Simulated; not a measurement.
# CaF2: tetragonal deformation path

Level of theory: DFT PBE, scalar-relativistic, plane waves, PAW. Settings: plane waves to 420 eV, k-mesh 10×10×10 (Γ-centred), Gaussian smearing 0.05 eV. No spin polarisation. Energies are free energies at this smearing, counted from the undisturbed cell; pressure is positive in compression.

The undisturbed cell (as given, not relaxed at this level; it stands at 2.2 GPa):

```
Ca F
1.0
     0.00000    2.73125    2.73125
     2.73125    0.00000    2.73125
     2.73125    2.73125    0.00000
Ca F
1 2
Direct
  0.00000 0.00000 0.00000
  0.25000 0.25000 0.25000
  0.75000 0.75000 0.75000
```

At fixed volume and fractional coordinates, lengths along (0.000, 0.000, 1.000) are scaled against those across it; ρ is that ratio over its starting value.

```tsv
ρ	ΔE (meV/atom)	pressure (GPa)
0.650	769.6	9.0
0.707	459.9	5.4
0.780	219.6	3.3
0.850	90.1	2.5
0.920	23.2	2.2
0.960	5.6	2.2
1.000	0.0	2.2
1.050	8.0	2.2
1.100	30.8	2.2
1.200	116.6	2.1
1.300	251.8	2.1
1.414	462.6	2.2
1.500	659.5	2.5
```

Cost: 13 runs of about 1.6 core-minutes in all, on Intel Xeon Processor @ 2.50GHz (Skylake/Cascade Lake) (shared hosts).